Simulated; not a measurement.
# AlIr (Pm-3m): single point with PBE

Aim: the single point of AlIr with PBE.

Everything below comes from runs of the program. Logs are shortened: lines on timing, memory, paths and dates and some standing lists are left out, and cuts for length are marked.

## (1) Starting point

It takes space group Pm-3m (No. 221, cubic). The conventional cell has a = 2.995 Å, b = 2.995 Å, c = 2.995 Å, α = 90.00°, β = 90.00°, γ = 90.00°. Ir (site symmetry m-3m) has 8 Al at 2.59 Å as nearest neighbours. Around Al (site symmetry m-3m) lie 8 Ir at 2.59 Å.

The cell comes from a database or a generator and needn't be the stable form of this composition.

## (2) Single point, PBE

The input, input.yaml:

```yaml
crystal:
  lattice:
    - [2.99455485, 0.0, 0.0]
    - [0.0, 2.99455485, 0.0]
    - [0.0, 0.0, 2.99455485]
  atoms:
    - { symbol: Ir, position: [0.5, 0.5, 0.5] }
    - { symbol: Al, position: [0.0, 0.0, 0.0] }
hamiltonian:
  xc: pbe
  pseudopotentials: { kind: paw }
kpoints:
  mp_grid: { grid: [6, 6, 6] }
scf:
  occupations: { method: fermi_dirac, width: 0.05 }
output:
  forces: true
  stress: true
  eigenvalues: true
```

Potentials or basis: built-in PAW.

Run with:

```sh
dft run input.yaml --threads 2 --pin off --max-ram 5632MiB --backend cpu --events-out ev --progress --plain --runs-dir out
```

Log:

```text
Warning: RAYON_NUM_THREADS=2 ignored (pool sized by the plan → 2); use --threads N
Engine: dft, x86_64-unknown-linux-gnu
Pseudopotentials: kind: paw
Pseudopotential: Ir, paw, valence charge 17, recommended cutoff 420 eV (normal), Ir.paw
Pseudopotential: Al, paw, valence charge 3, recommended cutoff 420 eV (normal), Al.paw
Functional definition: PBE
  parameter kappa = 0.804
  parameter beta = 0.06672455060314922
  exchange = pbe_x(kappa = kappa, mu = beta*pi^2/3)
  correlation = pbe_c(beta = beta)
Crystal: 2 atoms, lattice volume = 26.853 Å³
Basis set: ecut = 420 eV, 515 PW (Γ), exchange–correlation on 48×48×48 points (8 copies of the dense FFT grid, shifted against one another)
Bands: 14, of which v1, the nominal top of the filled ones, is band 10 counted from 1 (9 counted from 0)
Symmetry: 48 space group operations
Space group: Pm-3m (ITA 221), of the structure as read, at distance tolerance 3.0e-5 Å
k-points: 20 of 216
Non-local potential: Ir, projectors of the file, l = 0: 3, l = 1: 2, l = 2: 2, l = 3: 1
Non-local potential: Al, projectors of the file, l = 0: 2, l = 1: 2, l = 2: 1
PAW form: soft (Blöchl's): semilocal exchange-correlation on the pseudo side does not see the compensation charge
PAW one-centre angular grid: Ir, 590 points (default); XC on 64 Gauss nodes
PAW one-centre angular grid: Al, 110 points (default); XC on 64 Gauss nodes
Initial density: superposition of atomic densities (neutral atoms: chi_scale 0, normalization atom), corrected by the library's trained network
Initial wavefunctions: pseudopotential atomic-orbital guess
Functional: x = pbe(κ = 0.804, μ = 0.2195149727645171), c = pbe(β = 0.06672455060314922)
SCF iter   1: F=—  HF=-12474.607637 eV  |F-HF|=—  |Δ(HF+E_count)|=         —  Δρ=2.97e-3  dr2=2.50e-3  ethr=1.77e-3  ⟨swp⟩=4.7  Hψ=1351  notcnv=0
preconditioner: auto → none  [insulator: Δε(μ)=0.257 eV  Ē_g=9.651 eV  σ=0.050 eV  W_gap=0.58  n_scr=6 (ndim 8)  ℏωp=24.8 eV  f_vac=0.000  D(μ)=1.24/eV (n_scr^D=6)  ε∞_Penn≈7.6]
SCF iter   2: F=—  HF=-12474.607801 eV  |F-HF|=—  |Δ(HF+E_count)|=   1.64e-4  Δρ=1.11e-3  dr2=2.15e-4  ethr=1.25e-5  ⟨swp⟩=2.3  Hψ=531  notcnv=0
SCF iter   3: F=—  HF=-12474.607867 eV  |F-HF|=—  |Δ(HF+E_count)|=   6.55e-5  Δρ=2.75e-4  dr2=6.26e-6  ethr=1.07e-6  ⟨swp⟩=2.5  Hψ=392  notcnv=0
SCF iter   4: F=—  HF=-12474.607861 eV  |F-HF|=—  |Δ(HF+E_count)|=   6.04e-6  Δρ=2.28e-5  dr2=7.91e-8  ethr=3.13e-8  ⟨swp⟩=2.1  Hψ=382  notcnv=0
iter 5 did not close the SCF: its close was put off for the readings that it lacked (scf_convergence_deferred on its scf_iter line)
SCF iter   5: F=-12474.607861 eV  HF=-12474.607861 eV  |F-HF|=6.73e-11  |Δ(HF+E_count)|=   2.78e-8  Δρ=2.04e-6  dr2=2.97e-10  ethr=3.95e-10  ⟨swp⟩=2.5  Hψ=413  notcnv=0
SCF iter   6: F=-12474.607861 eV  HF=-12474.607861 eV  |F-HF|=5.46e-12  |Δ(HF+E_count)|=  1.09e-10  Δρ=1.70e-7  dr2=2.67e-12  ethr=1.48e-12  ⟨swp⟩=1.0  Hψ=833  notcnv=0
SCF 1 converged in 6 iterations: F = -12474.607861 eV  dr2 = 2.67e-12
SCF converged after 6 iterations
Free energy (F): -12474.607861 eV
Harris-Foulkes:  -12474.607861 eV  (|F-HF|=5.46e-12)
Internal energy: -12474.598184 eV  (E = F + TS)
E sigma→0 (E₀):  -12474.603022 eV
Entropy (-TS):   -0.009677 eV (-4.839 meV/atom)
Fermi energy:    19.103657 eV
--- Per-component energies (eV) ---
  E_band       = -159.877391
  E_kinetic    = 652.828159
  E_local      = -1631.062336  (includes V_loc(G=0)·N_el)
  E_nonlocal   = 82.529126
  E_hartree    = 652.393627
  E_xc         = -310.388796
  E_vxc        = -332.601223  (∫ρ·V_xc dr)
  E_paw        = -9691.357004  (= ΣΔE_a)
  E_vpaw       = -236.358472  (= ΣTr[D̂ρ^β])
  E_aug_tail   = 0.000060  (compensation charges beyond the density's cutoff)
  E_ewald      = -2229.541019
  E_smearing   = -0.009677  (= −TS)
  E_closure    = -0.000000  (closes the sum)
  Σ components = -12474.607861   (vs F -12474.607861, Δ=0.00e0)
--- Forces (eV/Å), atoms counted from 1 ---
  atom   1  Ir     0.00000000     0.00000000     0.00000000
  atom   2  Al    -0.00000000     0.00000000    -0.00000000
  max |Σ_I F_I| component: 1.05e-29 eV/Å
--- Stress (GPa, compression-positive) ---
        5.927859       0.000000       0.000000
       -0.000000       5.927859       0.000000
        0.000000       0.000000       5.927859
  P = ⅓ Tr σ = 5.9279 GPa (59.279 kbar)
--- Band table (eV; the first three rows and the last of 20) ---
  k-point 0: bands = ["-73.6626", "-30.5361", "-30.5361", "-30.5361", "6.7065", "13.1576", "13.1576", "17.2061", "17.2061", "17.2061", "23.2104", "23.2104", "23.2104", "28.8130"]
  k-point 1: bands = ["-73.6612", "-30.5760", "-30.5329", "-30.5329", "7.2595", "13.3276", "13.3348", "16.5839", "16.5839", "17.2749", "21.2264", "24.2408", "24.2408", "27.5472"]
  k-point 2: bands = ["-73.6584", "-30.6550", "-30.5265", "-30.5265", "8.7654", "12.9893", "13.7273", "15.6505", "15.6505", "17.4167", "19.4056", "25.6168", "26.3643", "26.3643"]
  k-point 19: bands = ["-73.6462", "-30.6609", "-30.6609", "-30.6609", "12.2209", "12.2209", "12.2209", "18.8764", "18.8764", "19.9722", "20.9833", "20.9833", "20.9833", "25.5573"]
```

Wall time 0.56 s (2 threads of Intel Xeon at 2.70GHz, shared host); peak memory 0.3 GiB.

What came out:

- Free energy: -12474.6079 eV
- Pressure: 5.9 GPa
- Band gap on the k mesh: none (metal or under the smearing width)

The run has no spin-orbit coupling, so splittings on Ir are missing.
